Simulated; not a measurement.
# HgF2: a single-point run

Wanted: a converged single-point run for HgF2, and a check of what comes out. The structure is shown as the input types it.

Program: an electronic-structure code. Level of theory: density functional or hybrid calculation with the settings of its input, plane waves (as first typed). These are calculated values, not measurements.

1 further run of the same task is left out (it didn't finish).

### 1 Starting point

The structure is cubic, space group Fm-3m (No. 225). The conventional cell has a = 5.520 Å, b = 5.520 Å, c = 5.520 Å, α = 90.00°, β = 90.00°, γ = 90.00°. Around Hg (site symmetry m-3m) lie 8 F at 2.39 Å. Around F (site symmetry -43m) lie 4 Hg at 2.39 Å.

Structure file:

```
Hg F
1.0
     0.00000    2.76010    2.76010
     2.76010    0.00000    2.76010
     2.76010    2.76010    0.00000
Hg F
1 2
Direct
  0.00000 0.00000 0.00000
  0.25000 0.25000 0.25000
  0.75000 0.75000 0.75000
```

### 2 Input and run

Contents of input.yaml:

```yaml
crystal:
  lattice:
    - [0.0, 2.7600953082, 2.7600953082]
    - [2.7600953082, 0.0, 2.7600953082]
    - [2.7600953082, 2.7600953082, 0.0]
  atoms:
    - { symbol: Hg, position: [0.0, 0.0, 0.0] }
    - { symbol: F, position: [0.25, 0.25, 0.25] }
    - { symbol: F, position: [0.75, 0.75, 0.75] }
kpoints:
  mp_grid: { grid: [2, 4, 6] }
hamiltonian:
  xc: pbe
scf:
  occupations: { method: fixed }
  n_extra_bands: 4
output:
  forces: true
  stress: true
  eigenvalues: true
```

Started as:

```console
$ dft run input.yaml --threads 4 --pin off --max-ram 3686MiB --backend cpu --events-out ev --progress --plain --runs-dir out
```

**Question.** How will this run end, and is anything wrong with its input?

This run ends as converged, with warnings (symmetry narrowed by mesh). Its log warns: «crystal.symmetry: narrowed to the stabiliser of the k-point mesh — unitary ops 48 → 4; excluded 44 operations that carry a point of the 2×4×6 mesh (shift [0, 0 ...»

The suspect setting: kpoints.mp_grid.grid is [2, 4, 6]. The mesh doesn't respect the lattice's symmetry: fewer operations survive, and spurious anisotropy appears.

Run again and compare: set kpoints.mp_grid.grid to [6, 6, 6].

Cost: of two timed runs behind this (inputs of 3 atoms), the shorter took 0.44 s of wall time and the longer 0.57 s, on 4 threads (processor not recorded). For example: PBE single point, 0.44 s. The program was a development build.
